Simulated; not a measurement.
What DFT gives for K3CO3F

```
O F K C
1.0
     3.75102    2.16565    5.52576
    -3.75102    2.16565    5.52576
     0.00000   -4.33131    5.52576
O F K C
6 2 6 2
Direct
  0.92370 0.75000 0.57630
  0.57630 0.92370 0.75000
  0.75000 0.57630 0.92370
  0.07630 0.25000 0.42370
  0.42370 0.07630 0.25000
  0.25000 0.42370 0.07630
  0.00000 0.00000 0.00000
  0.50000 0.50000 0.50000
  0.31690 0.75000 0.18310
  0.18310 0.31690 0.75000
  0.75000 0.18310 0.31690
  0.68310 0.25000 0.81690
  0.81690 0.68310 0.25000
  0.25000 0.81690 0.68310
  0.75000 0.75000 0.75000
  0.25000 0.25000 0.25000
```

The numbers come from plane-wave PAW DFT: r2SCAN, no spin polarisation, 500 eV, 4×4×4 Γ-centred k points, methfessel-paxton occupations (width 0.0106 eV). Nothing was relaxed.

Problem. Is there a gap, and of what kind?

Solution. The gap is 4.41 eV, direct at the points sampled. A semilocal functional usually gives too small a gap.

Problem. Is it stable against the elements?

Solution. -2.16 eV an atom against the elements' usual phases (free molecules for gases, crystals otherwise, with no correction for O₂ or N₂), so it is bound against them; other compounds may still compete. Relaxing would lower it.

Problem. What is the character of the valence top and the conduction bottom?

Solution. Within 0.7 eV of the edges, the states project mainly on O p (98 %) below the gap and on K s (71 %) and O s (12 %) above it.

Problem. How is the charge shared?

Solution. Bader charges in e: K +0.87, C +2.25, O -1.34, F -0.87. In the mean C gives up most and O takes most.

Problem. Is the cell too large or too small?

Solution. The pressure is -2.1 GPa (compression positive), so with the atoms held at these fractions the cell would first shrink.

Problem. Where is the largest force?

Solution. The largest is on O1 (and as large on other atoms): 0.37 eV/Å, components (-0.18, -0.32, 0.00). It makes 0° with the line to a nearest neighbour, C15 at 1.30 Å, pointing towards it.

Origin: a database entry at a rescaled volume.

The run behind this (16 atoms in its input) took 2.3 min of wall time on one thread of Arm Neoverse V2, with a peak memory of 1.2 GiB. Command: `dft run input.yaml --threads 1 --pin off --max-ram 2560MiB --backend cpu --events-out ev --progress --plain --runs-dir out`. The host was shared, and the program was a development build.
